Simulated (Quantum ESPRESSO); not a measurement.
Runs of Quantum ESPRESSO 7.5 on TaC. The structure is cubic, space group Fm-3m (No. 225). The conventional cell has a = 4.446 Å, b = 4.446 Å, c = 4.446 Å, α = 90.00°, β = 90.00°, γ = 90.00°. Ta (site symmetry m-3m) is surrounded by 6 C at 2.22 Å. C (site symmetry m-3m) is surrounded by 6 Ta at 2.22 Å. 

| task | level | potentials or basis | form of the LDA correlation | gap on the mesh (eV) | pressure (GPa) | V0 of scaled cells (Å³/atom) | B0 (GPa) |
| --- | --- | --- | --- | --- | --- | --- | --- |
| band structure | PBEsol | PseudoDojo 0.4.1 SR PBEsol standard | - | none | -1.7 | - | - |
| equation of state | rev-vdW-DF2 | PseudoDojo 0.4.1 SR PBE standard | - | - | - | (b) | 330 |
| band structure | LDA | PseudoDojo 0.4.1 SR LDA standard | PW92 | none | -9.3 | - | - |
| equation of state | PBEsol | PseudoDojo 0.4.1 SR PBEsol standard | - | - | - | 10.93 | (a) |

Alike in all rows: no spin polarisation; cell as given; k mesh 10 × 10 × 10; cutoff (eV) 1116; smearing fermi-dirac 0.05 eV.

Estimate the missing entries.

(a) 343; (b) 11.11.

Caveats: spin-orbit coupling is left out, which moves the levels of the heavy elements (some runs); the potentials were made for another functional, which shifts forces and pressure (some runs).

A k mesh can miss the band edges, and the runs leave out spin-orbit coupling on Ta.

A gap of «none» marks a metal or a gap under the smearing width.

Runs at the PBE level aren't shown here.

Wall time of the runs with 2 atoms in the input: PBEsol band structure, 33 s; LDA band structure, 35 s; PBEsol equation of state, 2.6 min; rev-vdW-DF2 equation of state, 9 min. They ran on one thread of Arm Neoverse V2. Launch command of the longest: `OMP_NUM_THREADS=1 pw.x -in pw.in > pw.out`. Each time covers all that its run computed. The hosts were shared, so the times are rough.
